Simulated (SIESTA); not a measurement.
**Cd2SeS under changes of volume**

One of the cells (28.023 Å³/atom); the others are scaled copies at fixed shape and fractional positions:

```
CELL_PARAMETERS angstrom
4.29765 0.00000 0.00000
-2.14883 3.72188 0.00000
0.00000 0.00000 7.00787
ATOMIC_POSITIONS crystal
Cd 0.33333 0.66667 0.00964
Cd 0.00000 0.00000 0.49023
Se 0.33333 0.66667 0.62575
S 0.00000 0.00000 0.12238
```

The cell comes from a database or a generator and needn't be the stable form of this composition.

```yaml
Program: SIESTA 5.4.2
Functional: PBEsol
Potentials_or_basis: PseudoDojo 0.4 standard (PBEsol files)
Basis: DZP (energy shift 0.003 Ry; two zetas on semicore shells)
Grid_cutoff: 800 Ry
Energy_shift: 0.003 Ry
k_mesh: 7 × 7 × 4
Occupations: fermi-dirac, width 0.05 eV
Spin: no spin polarisation
```

| volume (Å³/atom) | energy over the lowest point (meV/atom) | pressure (GPa) | gap on the mesh (eV) | largest force (eV/Å) |
| --- | --- | --- | --- | --- |
| 26.342 | 0.00 | 0.4 | 0.93 | 0.099 |
| 26.902 | 0.86 | -0.8 | 0.87 | 0.090 |
| 27.463 | 5.71 | -1.9 | 0.82 | 0.073 |
| 28.023 | ? | ? | ? | ? |
| 28.584 | 25.58 | -3.7 | 0.71 | 0.056 |
| 29.144 | 39.99 | -4.4 | 0.66 | 0.048 |
| 29.705 | 56.65 | -5.1 | 0.61 | 0.041 |

Q: What does the run at 28.023 Å³/atom give?

A: Energy over the lowest point 14.06 meV/atom; pressure -2.8 GPa; gap on the mesh 0.77 eV; largest force 0.065 eV/Å.

Worked out: A Birch-Murnaghan fit of order 3 (a polynomial in V^(-2/3)) to the other rows has its minimum at 26.51 Å³/atom with B0 = V·E''(V) = 59 GPa and B' = 4.9 at fixed shape and positions, which overstates the stiffness. It gives 14.10 meV/atom at 28.023 Å³/atom, against the run's 14.06, and -dE/dV = -2.9 GPa, against -2.8. A straight line through the other rows of the gap, of slope -2.66 eV per unit of ln V (its deformation potential), gives 0.76 eV, against the run's 0.77.

Energies are extrapolated to zero smearing.

Caveats: an odd mesh through Γ misses points on the zone boundary, where band edges often lie; the basis of atomic orbitals isn't converged, which shifts pressures, moduli and gaps. Spin-orbit coupling on Cd, Se is left out.

Timing: 7 timed runs behind this (PBEsol single point; inputs of 4 atoms) took 49 to 60 s of wall time each (median 50 s), on one thread of Arm Neoverse V1. Launch command of the longest: `siesta < Cd2SeS.fdf > Cd2SeS.out 2>&1`. The hosts were shared with other jobs.
